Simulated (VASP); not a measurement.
# BeTe: 2 changes to a working input (elastic tensor)

BeTe, F-43m (no. 216), 2 atoms in the cell. PBEsol, elastic tensor by finite differences; PAW potentials Te, Be (PBE set).

This input works:

INCAR:
```
SYSTEM = BeTe
  ALGO = Normal
  EDIFF = 1E-7
  ENCUT = 380
  GGA = PS
  IBRION = 6
  ISIF = 3
  ISMEAR = 0
  KPAR = 2
  LASPH = .True.
  LCHARG = .False.
  LREAL = .False.
  LWAVE = .False.
  NELM = 120
  NFREE = 2
  NSW = 1
  POTIM = 0.015
  PREC = Accurate
  SIGMA = 0.02
```

KPOINTS:
```
Automatic mesh
0
Gamma
  8 8 8
  0 0 0
```

POSCAR:
```
BeTe
1.0
    0.0000000000      2.8059938645      2.8059938645
    2.8059938645      0.0000000000      2.8059938645
    2.8059938645      2.8059938645      0.0000000000
Te Be
1 1
Direct
    0.7500000000      0.7500000000      0.7500000000
    0.0000000000      0.0000000000      0.0000000000
```

Commands:
```
cat potpaw_PBE.64/Te/POTCAR potpaw_PBE.64/Be/POTCAR > POTCAR
mpirun -np 2 vasp_std > vasp.out
```

Change A:

```
- ENCUT = 380
+ ENCUT = 150
```

Change B:

```
- KPAR = 2
+ KPAR = 1
+ NCORE = 2
```

How does each of the changed runs end?

## Answer

- A: The run ends normally, but its results are wrong: elastic constants off by up to 3 % of the largest value. Cutoff far too low.
- B: VASP stops with «VASP internal routines have requested a change of the k-point set. Unfortunately, this is only possible if NPAR=number of nodes. Please remove the tag NPAR from the INCAR file and restart the calculation». Band parallelism (NCORE) with strains that lower the symmetry.

The strains lower the symmetry, so the set of k points changes, which VASP can't do with NCORE above 1.

The working inputs serve as the yardstick here. Their own meshes and cutoffs needn't be converged.

Cost: 4 timed runs behind this (inputs of 2 atoms; 1 unconverged or failed) lasted 8.8 s to 39 min of wall time each, on 2 MPI ranks of Intel Xeon Platinum 8488C (Sapphire Rapids). For example: PBEsol relaxation, 39 min. The hosts were shared with other jobs, which can slow a run.
